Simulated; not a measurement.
# Pressure against volume in RbZn4As3

The cell was found by a structure search, and a measured cell (COD) relaxes into it.

Theory: DFT PBE, scalar-relativistic, plane waves, PAW. Settings of the last relaxation (8-atom cell): 420 eV, 8×8×4 k points, Gaussian smearing of 0.10 eV, no spin polarisation.

```cif
data_structure
_symmetry_space_group_name_H-M 'P 1'
_symmetry_Int_Tables_number 1
_cell_length_a 4.2059
_cell_length_b 4.2059
_cell_length_c 10.5204
_cell_angle_alpha 90.000
_cell_angle_beta 90.000
_cell_angle_gamma 90.000
_cell_volume 186.10
loop_
_atom_site_label
_atom_site_type_symbol
_atom_site_fract_x
_atom_site_fract_y
_atom_site_fract_z
_atom_site_occupancy
Rb1 Rb 0.00000 0.00000 0.50000 1
Zn1 Zn 0.00000 0.50000 0.84316 1
Zn2 Zn 0.50000 0.00000 0.84316 1
Zn3 Zn 0.00000 0.50000 0.15684 1
Zn4 Zn 0.50000 0.00000 0.15684 1
As1 As 0.00000 0.00000 0.00000 1
As2 As 0.50000 0.50000 0.71084 1
As3 As 0.50000 0.50000 0.28916 1
```

The cell was set to several volumes, with shape and atoms relaxed at each where symmetry leaves them free. Pressure is positive in compression, and energies count from the lowest row. No row has a gap on its mesh.

| row | V (Å³/atom) | P (GPa) | ΔE (meV/atom) |
| --- | --- | --- | --- |
| 1 | 20.471 | 5.55 | 42.3 |
| 2 | 21.169 | ? | ? |
| 3 | 21.867 | 2.26 | 9.3 |
| 4 | 22.565 | 1.05 | 2.3 |
| 5 | 23.263 | 0.02 | 0.0 |
| 6 | 23.960 | -0.81 | 1.8 |
| 7 | 24.658 | -1.51 | 6.9 |
| 8 | 25.589 | -2.25 | 17.9 |

**Question.** Find B = −V·ΔP/ΔV from rows 4 and 6 and from rows 1 and 3, and from the two its slope B′ and its value B0 at zero pressure.

**Answer.** Rows 4 and 6 give −(22.565 + 23.960)/2 × (-0.81 − (1.05))/(23.960 − 22.565) = 31.0 GPa at a mean pressure of 0.12 GPa. Rows 1 and 3 give −(20.471 + 21.867)/2 × (2.26 − (5.55))/(21.867 − 20.471) = 49.9 GPa at a mean pressure of 3.90 GPa. So B′ = (49.9 − 31.0)/(3.90 − (0.12)) = 5.00 and B0 = 31.0 − 5.00 × (0.12) = 30.4 GPa. A third-order Birch–Murnaghan fit to all the energies gives B0 = 30.5 GPa and B′ = 5.3.

**Question.** Estimate the pressure and energy of row 2.

**Answer.** From row 5, V0 = 23.263 × (1 + (0.02)/30.4) = 23.278 Å³/atom. Murnaghan's form P = (B0/B′)·[(V0/V)^B′ − 1] gives (30.4/5.00) × [(23.278/21.169)^5.00 − 1] = 3.70 GPa; the computed pressure is 3.75 GPa, so the estimate is off by -0.05 GPa. The work of compression from row 3, with the mean of the two pressures, gives ΔE = 9.3 + (3.70 + 2.26)/2 × (21.867 − 21.169)/160.2 × 1000 = 22.3 meV/atom (1 eV/Å³ = 160.2 GPa); the computed value is 22.3 meV/atom.

The zero gap may come from the functional, which often closes small gaps, or the cell may be a true semimetal. All volumes keep the k mesh of the relaxed cell. A later test with randomly moved atoms came back to the same energy, though modes that don't fit the test's cell weren't probed.

Wall-clock times with 8 atoms in the input, where recorded: PBE fixed-volume relaxation (7 runs), 2.1 to 2.9 min each; PBE cell relaxation (4 runs), 49 s to 3.6 min each. They ran on one thread of Arm Neoverse V1. Launch command: `dft run input.yaml --threads 1 --pin off --max-ram 2560MiB --backend cpu --events-out ev --progress --plain --runs-dir out`. This isn't a like-for-like benchmark. The hosts were shared with other jobs. The program was a development build.
